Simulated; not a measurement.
**ZnCu2GeS4: a ladder of calculations**

Cell of run 1: a computed structure from the Materials Project (it need not be an observed phase).

Space group Pmn2_1 (No. 31); a = 7.4030, b = 6.4698, c = 6.1521 Å.

```
site  Wyckoff  site symmetry       x       y       z
  Zn       2a            m..  0.5000  0.1568  0.9994
  Cu       4b              1  0.7464  0.3275  0.5060
  Ge       2a            m..  0.5000  0.8306  0.5003
  S9       2a            m..  0.5000  0.8218  0.8666
 S11       2a            m..  0.5000  0.1574  0.3789
 S13       4b              1  0.7550  0.3393  0.8759
```

One atom of each set is listed.

Relaxed positions (PBE, cell held):

Zn (0.5000, 0.1567, 0.9990)
Cu (0.7483, 0.3291, 0.5070)
Ge (0.5000, 0.8328, 0.4995)
S9 (0.5000, 0.8210, 0.8671)
S11 (0.5000, 0.1616, 0.3792)
S13 (0.7547, 0.3400, 0.8751)

All runs are DFT with the program (plane waves and PAW, scalar-relativistic unless spin–orbit coupling is named, Γ-centred meshes, Fermi–Dirac smearing where given) in this cell.

Run 1: PBE, atoms as given; 420 eV, 4×5×5 k-points, smearing 0.02 eV.
Run 2: PBE, atoms relaxed; 420 eV, 4×5×5 k-points, smearing 0.02 eV.
Run 3: r2SCAN, at the relaxed atoms; 500 eV, 4×5×5 k-points, smearing 0.02 eV.

```
run   Cu V_zz (η)  Ge V_zz (η)   S9 V_zz (η)  S11 V_zz (η)  S13 V_zz (η)
  1  -1.87 (0.53)  0.77 (0.21)  12.79 (0.33)  11.88 (0.49)  11.48 (0.28)
  2             ?            ?             ?             ?             ?
  3  -1.87 (0.66)  0.82 (0.02)  13.11 (0.34)  12.45 (0.46)  11.94 (0.27)
```

V_zz in 10²¹ V/m²; 5 of the 6 sets of like atoms are followed.

Question: Estimate the row of run 2.

Answer: Cu: -1.78 (0.60); Ge: 0.80 (0.05); S9: 12.79 (0.35); S11: 12.08 (0.49); S13: 11.54 (0.28). It lies nearest to run 1, from whose tensors on these sites it differs by 0.30 at most (largest principal value of the difference, on S13). Taken one at a time, the functional (r2SCAN with its higher cutoff) moves the tensors on these sites by up to 0.41 (largest principal value of the change, on S13), the positions of the atoms (as given or relaxed) by 0.30 (S13).

In runs 1, 2, 3 the gap is small for the k-mesh or the smearing, and small gradients can still move by 0.1 × 10²¹ V/m² or more.

Cost: 3 timed runs behind this (inputs of 16 atoms) needed 1.7 to 3.4 min of wall time each, on one thread of Intel Xeon Platinum 8488C (Sapphire Rapids). Launch command: `dft run input.yaml --threads 1 --pin off --max-ram 3072MiB --backend cpu --events-out ev --progress --plain --runs-dir out`. The hosts were shared with other jobs. The program was a development build.
